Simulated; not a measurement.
**Two inputs for Zr3Al4C6**

Cell: a Materials Project structure (computed, not necessarily an observed phase), taken as it stands.

Space group R-3m:H (No. 166); a = 3.3570, c = 49.3052 Å, γ = 120.00°.

```csv
site,Wyckoff,site symmetry,x,y,z
Zr1,3b,-3m,0.0000,0.0000,0.5000
Zr2,6c,3m,0.0000,0.0000,0.8883
Al4,6c,3m,0.0000,0.0000,0.3524
Al5,6c,3m,0.0000,0.0000,0.2685
C8,6c,3m,0.0000,0.0000,0.3081
C9,6c,3m,0.0000,0.0000,0.4163
C11,6c,3m,0.0000,0.0000,0.8055
```

One atom of each set is listed; the run and its k-mesh use a cell of 13 atoms with edges of 16.55, 16.55, 16.55 Å.

Reference run. Method: Kohn–Sham DFT, PBE, plane waves and PAW, scalar-relativistic, 420 eV cutoff, Γ-centred 11×11×11 k-points, Fermi–Dirac smearing 0.05 eV.

**Question.** The input is changed as follows: `scf.mixing.preconditioner`: not typed → kerker; `basis.ecutwfc`: not typed → 350 eV; `kpoints.mp_grid.grid`: [11, 11, 11] → [14, 14, 14]. What happens to V_zz (10²¹ V/m²) and η?

**Answer.** 

| site | V_zz reference | η reference | V_zz changed | η changed |
| --- | --- | --- | --- | --- |
| Zr1 | -0.72 | 0.00 | -0.66 | 0.00 |
| Zr2 | 0.41 | 0.00 | 0.45 | 0.00 |
| Al4 | 4.84 | 0.00 | 4.81 | 0.00 |
| Al5 | -3.02 | 0.00 | -3.00 | 0.00 |
| C8 | 1.06 | 0.00 | 1.03 | 0.00 |
| C9 | -0.29 | 0.00 | -0.29 | 0.00 |
| C11 | -0.052 | 0.00 | -0.017 | 0.00 |

The largest change of V_zz is on Zr1, from -0.72 to -0.66. SCF iterations: 9 and 9. New warnings: cutoff below recommended. In the changed run the cutoff of 350 eV lies below the one recommended for these PAW files, so its values aren't converged ones.

On the reference run: With no gap above 0.1 eV, as in a metal, the gradients can converge slowly in k. Without spin–orbit coupling (the program notes it for Zr) the gradients can shift by some per cent, and by up to a factor of two, as the program warns.

Of two timed runs behind this (inputs of 13 atoms), the shorter needed 48 s of wall time and the longer 80 s, on one thread of Intel Xeon 6975P-C (Granite Rapids). Launch command: `dft run input.yaml --threads 1 --pin off --max-ram 2560MiB --backend cpu --events-out ev --progress --plain --runs-dir out`. The hosts were shared, so the times are rough. The program was a development build.
